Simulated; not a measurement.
ReB₂

The computed numbers are results of PBE with spin–orbit coupling (two-component spinors) in a plane-wave PAW code at 420 eV, Γ-centred 12×12×4 mesh, 0.05 eV Gaussian smearing; PAW files: the program's generated set soft_2.

```yaml
crystal:
  lattice:
    - [2.90910, 0.00000, 0.00000]
    - [-1.45455, 2.51936, 0.00000]
    - [0.00000, 0.00000, 7.49706]
  atoms:
    - { symbol: Re, position: [0.33333, 0.66667, 0.25000] }
    - { symbol: Re, position: [0.66667, 0.33333, 0.75000] }
    - { symbol: B, position: [0.33333, 0.66667, 0.54743] }
    - { symbol: B, position: [0.66667, 0.33333, 0.04743] }
    - { symbol: B, position: [0.33333, 0.66667, 0.95257] }
    - { symbol: B, position: [0.66667, 0.33333, 0.45257] }
```

The chain of runs began from a cell as deposited in COD, expanded in volume.

The run above is the reference. The same cell was run again with other input settings; several of them aren't fit for production, so the rows show the settings' effect and aren't properties of the material.

```tsv
keys changed	outcome	ΔE (meV/atom)	P (GPa)	gap on the mesh (eV)	cell moment (μB)	largest force component (eV/Å)	SCF iterations	rough core-seconds	new warnings
none (reference)	converged	0.0	0.0	metal	0.00 (no moment typed)	0.000	–	–	–
hamiltonian.xc: "pbe" → "lda"; scf.occupations.method: "gaussian" → "cold"; scf.occupations.width: 0.05 → 0.2; scf.mixing.preconditioner: "kerker"	converged	–	-12.5	metal	0.00 (no moment typed)	0.060	8	30	–
kpoints.mp_grid.grid: [12, 12, 4] → [15, 15, 5]; scf.convergence.dr2_threshold: 1e-05	converged	-1.5	0.1	metal	0.00 (no moment typed)	0.027	7	40	force scf threshold loose; stress scf threshold loose
kpoints.mp_grid.grid: [12, 12, 4] → [8, 8, 3]	converged	3.6	0.1	metal	0.00 (no moment typed)	0.041	8	19	–
hamiltonian.dispersion: "d3bjatm"	converged	–	-5.4	metal	0.00 (no moment typed)	0.005	8	40	–
scf.initial_density.chi_scale: 0.0	converged	0.0	0.0	metal	0.00 (no moment typed)	0.000	8	40	–
basis.xc_grid: 1; scf.mixing.algorithm: "anderson"; scf.mixing.beta: 0.05; scf.mixing.ndim: 16	converged	0.0	0.0	metal	0.00 (no moment typed)	0.000	16	50	–
```

These changes also left energy (to 0.1 meV/atom), pressure, gap, moment and forces as in the reference: scf.mixing.algorithm: "broyden"; scf.mixing.beta: 0.1; scf.mixing.ndim: 2.

ΔE is the energy with the smearing extrapolated to zero. It is left out where the change alters the Hamiltonian or the spin treatment. The varied runs start from atomic densities (corrected by the program's trained start where that serves), with the default search for lower states unless a row changes it.

Problem. What happens with these changes: hamiltonian.xc: "pbe" → "lda"?

Solution. outcome converged, P (GPa) -12.5, gap on the mesh (eV) metal, cell moment (μB) 0.00 (no moment typed), largest force component (eV/Å) 0.058, SCF iterations 8, rough core-seconds 30.

Changing scf.initial_density.chi_scale only steers the path to self-consistency, so the energy stays within 0.5 meV/atom.

The pair part of a dispersion correction pulls inward (a three-body part mostly pushes out), and in metals and ionic crystals with large ions it often overbinds.

Hardware for the timed runs behind this: 4 threads of Arm Neoverse V1. The hosts were shared with other jobs. The program was a development build.
